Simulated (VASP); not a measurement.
# CdI2 (P-3m1) in VASP: notebook

The runs below take CdI2 through single point, with PBE, PBEsol, B3LYP+D3.

Program: VASP 6.6.1. These are calculated values, not measurements. Logs are shortened: lines on timing, memory, paths and dates and some standing lists are left out, and cuts for length are marked.

## 1. The crystal as given

Symmetry: P-3m1, No. 164, trigonal system. Conventional cell: a = 4.244 Å, b = 4.244 Å, c = 6.859 Å, α = 90.00°, β = 90.00°, γ = 120.00°. I (site symmetry 3m) is surrounded by 3 Cd at 2.99 Å. Around Cd (site symmetry -3m) lie 6 I at 2.99 Å.

## 2. Single point, PBE

INCAR

```
SYSTEM = CdI2
PREC = Accurate ; ENCUT = 520
EDIFF = 1E-6 ; ISMEAR = 0
SIGMA = 0.015 ; LREAL = .FALSE.
LASPH = .TRUE. ; NELM = 80
ALGO = Normal ; ISIF = 2
LWAVE = .FALSE. ; LCHARG = .FALSE.
GGA = PE ; NBANDS = 20
```

KPOINTS

```
Automatic mesh
0
G
  7 7 4
  0 0 0
```

POSCAR

```
CdI2
1.0
    4.2440000000      0.0000000000      0.0000000000
   -2.1220000000      3.6754118137      0.0000000000
    0.0000000000      0.0000000000      6.8590000000
I Cd
2 1
Direct
    0.6666666667      0.3333333333      0.7508000000
    0.3333333333      0.6666666667      0.2492000000
    0.0000000000      0.0000000000      0.0000000000
```

Potentials or basis: VASP PAW PBE potentials, release 64 (I, Cd).

Launch:

```console
$ cat potpaw_PBE.64/I/POTCAR potpaw_PBE.64/Cd/POTCAR > POTCAR
$ mpirun -np 1 vasp_std > vasp.out
```

OUTCAR:

```text
SYSTEM = CdI2
   PREC = Accurate
   ENCUT = 520
   EDIFF = 1E-6
   ISMEAR = 0
   LREAL = .FALSE.
   LASPH = .TRUE.
   NELM = 80
   ISIF = 2
   GGA = PE

 ion  position               nearest neighbor table
   1  0.667  0.333  0.751-   3 2.99   3 2.99   3 2.99
   2  0.333  0.667  0.249-   3 2.99   3 2.99   3 2.99
   3  0.000  0.000  0.000-   1 2.99   2 2.99   1 2.99   2 2.99   1 2.99   2 2.99

  LATTYP: Found a hexagonal cell.
 ALAT       =     4.2440000000
 C/A-ratio  =     1.6161639962

  Lattice vectors:

 A1 = (   4.2440000000,   0.0000000000,   0.0000000000)
 A2 = (  -2.1220000000,   3.6754118137,   0.0000000000)
 A3 = (   0.0000000000,   0.0000000000,   6.8590000000)

Analysis of symmetry for initial positions (statically):
=====================================================================
 Subroutine PRICEL returns:
 Original cell was already a primitive cell.

 Routine SETGRP: Setting up the symmetry group for a
 hexagonal supercell.

 Subroutine GETGRP returns: Found 12 space group operations
 (whereof 12 operations were pure point group operations)
 out of a pool of 24 trial point group operations.

The static configuration has the point symmetry D_3d.

Analysis of symmetry for dynamics (positions and initial velocities):
=====================================================================
 Subroutine PRICEL returns:
 Original cell was already a primitive cell.

 Routine SETGRP: Setting up the symmetry group for a
 hexagonal supercell.

 Subroutine GETGRP returns: Found 12 space group operations
 (whereof 12 operations were pure point group operations)
 out of a pool of 24 trial point group operations.

The dynamic configuration has the point symmetry D_3d.

 Subroutine INISYM returns: Found 12 space group operations
 (whereof 12 operations are pure point group operations),
 and found     1 'primitive' translations

----------------------------------------------------------------------------------------

                                     Primitive cell

  volume of cell :     106.9898

  direct lattice vectors                    reciprocal lattice vectors
     4.244000000  0.000000000  0.000000000     0.235626767  0.136039177  0.000000000
    -2.122000000  3.675411814  0.000000000     0.000000000  0.272078355  0.000000000
     0.000000000  0.000000000  6.859000000     0.000000000  0.000000000  0.145793847

  length of vectors
     4.244000000  4.244000000  6.859000000     0.272078355  0.272078355  0.145793847

  position of ions in fractional coordinates (direct lattice)
     0.666666667  0.333333333  0.750800000
     0.333333333  0.666666667  0.249200000
     0.000000000  0.000000000  0.000000000

  ion indices of the primitive-cell ions
   primitive index   ion index
                 1           1
                 2           2
                 3           3

----------------------------------------------------------------------------------------

 KPOINTS: Automatic mesh

Automatic generation of k-mesh.
 Grid dimensions read from file:
 generate k-points for:    7    7    4

 Generating k-lattice:

  Cartesian coordinates                     Fractional coordinates (reciprocal lattice)
     0.033660967  0.019434168  0.000000000     0.142857143  0.000000000  0.000000000
     0.000000000  0.038868336  0.000000000     0.000000000  0.142857143  0.000000000
     0.000000000  0.000000000  0.036448462     0.000000000  0.000000000  0.250000000

  Length of vectors
     0.038868336  0.038868336  0.036448462

  Shift w.r.t. Gamma in fractional coordinates (k-lattice)
     0.000000000  0.000000000  0.000000000

 Subroutine IBZKPT returns following result:
 ===========================================

 Found     28 irreducible k-points:

 Following reciprocal coordinates:
            Coordinates               Weight
  0.000000  0.000000  0.000000      1.000000
  0.142857  0.000000  0.000000      6.000000
  0.285714  0.000000  0.000000      6.000000
  0.428571  0.000000  0.000000      6.000000
  0.142857  0.142857  0.000000      6.000000
  0.285714  0.142857  0.000000     12.000000
[... 16 lines left out ...]
  0.285714  0.000000  0.500000      6.000000
  0.428571  0.000000  0.500000      6.000000
 [... further k-points ...]
   k-points           NKPTS =     28   k-points in BZ     NKDIM =     28   number of bands    NBANDS=     20
   number of dos      NEDOS =    301   number of ions     NIONS =      3
   total plane-waves  NPLWV =  55296
   dimension x,y,z NGX =    32 NGY =   32 NGZ =   54
   dimension x,y,z NGXF=    64 NGYF=   64 NGZF=  108
   ions per type =               2   1
   NGX,Y,Z   is equivalent  to a cutoff of  12.54, 12.54, 13.09 a.u.
   NGXF,Y,Z  is equivalent  to a cutoff of  25.07, 25.07, 26.18 a.u.
 SYSTEM =  CdI2
   PREC   = accura    normal or accurate (medium, high low for compatibility)
   ISTART =      0    job   : 0-new  1-cont  2-samecut
   ICHARG =      2    charge: 1-file 2-atom 10-const
   ISPIN  =      1    spin polarized calculation?
   LNONCOLLINEAR =      F non collinear calculations
   LSORBIT =      F    spin-orbit coupling
   LASPH  =      T    aspherical Exc in radial PAW
   ENCUT  =  520.0 eV  38.22 Ry    6.18 a.u.   7.89  7.89 12.75*2*pi/ulx,y,z
   NELM   =     80;   NELMIN=  2; NELMDL= -5     # of ELM steps
   EDIFF  = 0.1E-05   stopping-criterion for ELM
   LREAL  =      F    real-space projection
   EDIFFG = 0.1E-04   stopping-criterion for IOM
   NSW    =      0    number of steps for IOM
   IBRION =     -1    ionic relax: 0-MD 1-quasi-New 2-CG
   NFREE  =      0    steps in history (QN), initial steepest desc. (CG)
   ISIF   =      2    stress and relaxation
   ISYM   =      2    0-nonsym 1-usesym 2-fastsym
   POTIM  = 0.5000    time-step for ionic-motion
   TEBEG  =    0.0;   TEEND  =   0.0 temperature during run
   PSTRESS=    0.0 pullay stress
   NELECT =      26.0000    total number of electrons
   NUPDOWN=      -1.0000    fix difference up-down
   EMIN   =  10.00;   EMAX   =-10.00  energy-range for DOS
   EFERMI =   0.00;   METHOD = LEGACY
   ISMEAR =     0;   SIGMA  =   0.01  broadening in eV -4-tet -1-fermi 0-gaus
   EFERMI_NEDOS =   21; number of points for ismear=-14 and -15
   IALGO  =     38    algorithm
   IMIX   =      4    mixing-type and parameters
     AMIX     =   0.40;   BMIX     =  1.00
     AMIX_MAG =   1.60;   BMIX_MAG =  1.00
  volume/ion in A,a.u.               =      35.66       240.67
  Fermi-wavevector in a.u.,A,eV,Ry     =   1.021610  1.930563 14.200229  1.043687
  Thomas-Fermi vector in A             =   2.155244
   LORBIT       =      0    0 simple, 1 ext, 2 COOP (PROOUT), +10 PAW based schemes
   GGA     = PE    functional components
   LHFCALC =     F    Hartree Fock is set to
   AEXX    =    0.0000 exact exchange contribution
   IVDW    =     0    specifies the selected vdW correction
   LEPSILON=     F    determine dielectric tensor
   LRPA    =     F    only Hartree local field effects (RPA)
 non-spin polarized calculation
 Gauss-broadening in eV      SIGMA  =   0.01
  energy-cutoff  :      520.00
  volume of cell :      106.99
 maximum number of plane-waves:      2900
   NGX = 15   NGY = 15   NGZ = 25

 number of electron      25.9999995 magnetization

 Free energy of the ion-electron system (eV)
  ---------------------------------------------------
  ext. energy  EPLUGINS =         0.00000000
  ---------------------------------------------------
  free energy    TOTEN  =        -5.48574306 eV

  energy without entropy =       -5.48574306  energy(sigma->0) =       -5.48574306

 E-fermi :   2.1369     XC(G=0):  -8.5705

 val. band max:        2.0252353656   @ k =   0.1429   0.0000   0.2500
 cond. band min:       4.4369462835   @ k =   0.0000   0.4286   0.2500
 fundamental gap:      2.4117109178
 Fermi energy:         2.1368751557

 k-point     1 :       0.0000    0.0000    0.0000
  band No.  band energies     occupation
      1     -10.1047      2.00000
      2      -9.3918      2.00000
      3      -5.5730      2.00000
      4      -5.5730      2.00000
      5      -5.4552      2.00000
      6      -5.3717      2.00000
[... 12 lines left out ...]
     19      11.1198      0.00000
     20      11.1813      0.00000

 k-point     2 :       0.1429    0.0000    0.0000
  band No.  band energies     occupation
      1     -10.0050      2.00000
      2      -9.3784      2.00000
      3      -5.5582      2.00000
      4      -5.5244      2.00000
      5      -5.4341      2.00000
      6      -5.3762      2.00000
[... 12 lines left out ...]
     19      10.3763      0.00000
     20      11.1033      0.00000

 k-point     3 :       0.2857    0.0000    0.0000
  band No.  band energies     occupation
      1      -9.7556      2.00000
      2      -9.3554      2.00000
      3      -5.5374      2.00000
      4      -5.4573      2.00000
      5      -5.3824      2.00000
      6      -5.3471      2.00000
[... 12 lines left out ...]
     19      10.2043      0.00000
     20      11.0946      0.00000

 k-point     4 :       0.4286    0.0000    0.0000
  band No.  band energies     occupation
      1      -9.4992      2.00000
      2      -9.3703      2.00000
      3      -5.5337      2.00000
      4      -5.4624      2.00000
      5      -5.3655      2.00000
      6      -5.3146      2.00000
[... 12 lines left out ...]
     19      11.0484      0.00000
     20      11.6122      0.00000

 k-point     5 :       0.1429    0.1429    0.0000
  band No.  band energies     occupation
      1      -9.8301      2.00000
      2      -9.3595      2.00000
      3      -5.5393      2.00000
      4      -5.4537      2.00000
      5      -5.4059      2.00000
      6      -5.3663      2.00000
[... 12 lines left out ...]
     19       9.4595      0.00000
     20      11.5153      0.00000
[... 353 lines left out ...]
      6      -5.3718      2.00000
[... 12 lines left out ...]
     19      10.4873      0.00000
     20      10.5579      0.00000

 k-point    22 :       0.1429    0.0000    0.5000
  band No.  band energies     occupation
      1      -9.8422      2.00000
      2      -9.5788      2.00000
      3      -5.5581      2.00000
      4      -5.5358      2.00000
      5      -5.4260      2.00000
      6      -5.3771      2.00000
[... 12 lines left out ...]
     19      10.0029      0.00000
     20      10.8538      0.00000

 k-point    23 :       0.2857    0.0000    0.5000
  band No.  band energies     occupation
      1      -9.6286      2.00000
      2      -9.4945      2.00000
      3      -5.5382      2.00000
      4      -5.4662      2.00000
      5      -5.3780      2.00000
      6      -5.3584      2.00000
[... 12 lines left out ...]
     19      10.5452      0.00000
     20      10.9968      0.00000

 k-point    24 :       0.4286    0.0000    0.5000
  band No.  band energies     occupation
      1      -9.4829      2.00000
      2      -9.3808      2.00000
      3      -5.5352      2.00000
      4      -5.4670      2.00000
      5      -5.3596      2.00000
      6      -5.3146      2.00000
[... 12 lines left out ...]
     19      11.5242      0.00000
     20      11.7445      0.00000

 [... further k-points ...]
[... 5 lines left out ...]
  --------------------------------------------------------------------------------------
  -------------------------------------------------------------------------------------
  Total        1.3235302      1.3235302      1.3292496      0.0000000     -0.0000000      0.0000000
  in kB       19.8199363     19.8199363     19.9055848      0.0000000     -0.0000000      0.0000000
  external PRESSURE =      19.8484858 kB  Pullay stress =       0.0000000 kB

 VOLUME and BASIS-vectors are now :
 -----------------------------------------------------------------------------
  energy-cutoff  :      520.00
  volume of cell :      106.99
      direct lattice vectors                 reciprocal lattice vectors
     4.244000000  0.000000000  0.000000000     0.235626767  0.136039177  0.000000000
    -2.122000000  3.675411814  0.000000000     0.000000000  0.272078355  0.000000000
     0.000000000  0.000000000  6.859000000     0.000000000  0.000000000  0.145793847

 POSITION                                       TOTAL-FORCE (eV/Angst)
 -----------------------------------------------------------------------------------
      2.12200      1.22514      5.14974        -0.000000      0.000000     -0.143694
     -0.00000      2.45027      1.70926         0.000000     -0.000000      0.143694
      0.00000      0.00000      0.00000        -0.000000      0.000000      0.000000
 -----------------------------------------------------------------------------------
    total drift:                                0.000000     -0.000000      0.000000

  FREE ENERGIE OF THE ION-ELECTRON SYSTEM (eV)
  ---------------------------------------------------
  free  energy   TOTEN  =        -5.4857430587 eV

  energy  without entropy=       -5.4857430587  energy(sigma->0) =       -5.48574306
```

Run time: 20 s. Hardware: 1 thread of Intel Xeon 6975P-C (Granite Rapids), shared host; peak memory 0.25 GiB.

Results:

* Free energy: -5.4857 eV
* Pressure: 2.0 GPa
* Largest force: 0.144 eV/Å
* Band gap on the k mesh: 2.41 eV, indirect (least direct gap 2.61 eV)

Forces in eV/Å, atoms in the order of the input:
```
I    0.000  0.000 -0.144
I    0.000  0.000  0.144
Cd   0.000  0.000  0.000
```

Caveat: spin-orbit coupling is left out, which moves the levels of the heavy elements; an odd mesh through Γ misses points on the zone boundary, where band edges often lie; this functional lacks dispersion, which binds the layers, so the pressure and a relaxed spacing across them are unreliable. Expect the measured gap to be larger: semilocal functionals such as PBE lack the derivative discontinuity.

(Continued in part 2 of 2.)
